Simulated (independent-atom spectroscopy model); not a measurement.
# NaVSe₂: calculated X-ray and electron spectroscopy data

Density 4.637 g/cm³ (from a DFT-relaxed cell); formula mass 232 g/mol; mass fractions Na 9.9 %, V 22.0 %, Se 68.1 %.

**X-ray optical constants.** With n = 1 − δ + iβ, δ and β are computed by summing Henke factors over the formula unit; they are rough near edges. The attenuation length counts photoabsorption alone, and no critical angle is given where β exceeds 0.3 δ.

| hν (eV) | δ | β | attenuation length (μm) | critical angle (°) |
| --- | --- | --- | --- | --- |
| 81.5 | 2.249e-02 | 2.365e-02 | 0.0512 | – |
| 172 | 1.019e-02 | 1.089e-02 | 0.0527 | – |
| 392.4 | 3.585e-03 | 1.564e-03 | 0.161 | – |
| 2293.2 | 1.567e-04 | 3.636e-05 | 1.18 | 1.01 |
| 4510.8 | 4.111e-05 | 3.068e-06 | 7.13 | 0.520 |
| 10200 | 7.954e-06 | 2.462e-07 | 39.3 | 0.229 |
| 12398.4 | 5.160e-06 | 1.171e-07 | 68.0 | 0.184 |
| 17479.3 | 2.778e-06 | 1.404e-07 | 40.2 | 0.135 |
| 22162.9 | 1.738e-06 | 5.774e-08 | 77.1 | 0.107 |
| 26000 | 1.263e-06 | 3.149e-08 | 121 | 0.0911 |

The total electron density is 1.23 per Å³.

**Photoelectron survey.** Simulated survey. Each area is atoms × Dirac-Hartree-Slater cross section × dipole angular factor (unpolarised light) × TPP-2M mean free path, with flat transmission and tabulated elemental binding energies, so there are no chemical shifts. The TPP-2M gap parameter is set to 0, which shortens the paths if the solid is an insulator. Listed are full shells bound by more than 14 eV, with kinetic energy above 150 eV and area above 1 % of the strongest (a doublet is listed only if both partners pass the cuts on binding and kinetic energy, and then whole if its stronger partner passes 1 %); Auger lines and the 2s levels of N, O and F are left out, and shallow levels are bands in real solids.

Conditions: photon energy 1486.7 eV, 54.7° between source and analyser.

```
binding energy (eV)  assignment  relative intensity
               30.5       Na 2p                 3.5
               37.2        V 3p                17.7
               54.6    Se 3d5/2                47.8
               55.5    Se 3d3/2                32.8
               63.5       Na 2s                 7.5
               66.3        V 3s                 9.5
              160.7    Se 3p3/2               100.0
              166.5    Se 3p1/2                51.7
              229.6       Se 3s                46.2
              512.1     V 2p3/2                81.9
              519.8     V 2p1/2                42.0
              626.7        V 2s                43.3
             1070.8       Na 1s                61.8
```

**X-ray fluorescence.** Simulated primary fluorescence of a thick homogeneous sample (Sherman equation, xraylib cascade cross sections); no secondary enhancement or detector response. Only a fixed set of main lines is modelled (Kα, Kβ; from Sc Lℓ, Lη, Lα, Lβ1-4,6,15, Lγ1-3; from Gd Mα and Mβ, which are rough), and Siegbahn partners within 80 eV are merged at their weighted mean. Lines under 1 keV or 0.3 % are left out.

Conditions: 8.048 keV photons, incidence 45°, take-off 45° from the surface.

| energy (keV) | assignment | relative intensity | depth (μm) |
| --- | --- | --- | --- |
| 1.379 | Se Lα1,2 | 0.91 | 0.82 |
| 1.419 | Se Lβ1 | 0.46 | 0.88 |
| 4.950 | V Kα1,2 | 100.0 | 4.5 |
| 5.427 | V Kβ1,3 | 15.5 | 5.3 |

The depth is the 1/e sampling depth of each line in this geometry.

**Core-loss edges.** Simulated for a thin specimen: atoms × partial cross section (first Born approximation, Dirac-Hartree-Slater continuum), single scattering, no white lines or giant resonances. Listed are K, p, d and f edges from 35 to 3200 eV; where a pair is split by more than 0.35 of the window only the lower edge is given, and overlap of windows is ignored.

Conditions: 80 keV beam, collection semi-angle 10 mrad, window 100 eV.

```
edge (eV)  assignment  relative intensity  cross section (b)
       37      V M2,3                19.8              77800
       55     Se M4,5               100.0             196000
      161     Se M2,3                 5.5              10700
      512      V L2,3                 1.3               5080
     1071        Na K               0.050                197
     1434       Se L3               0.084                164
```
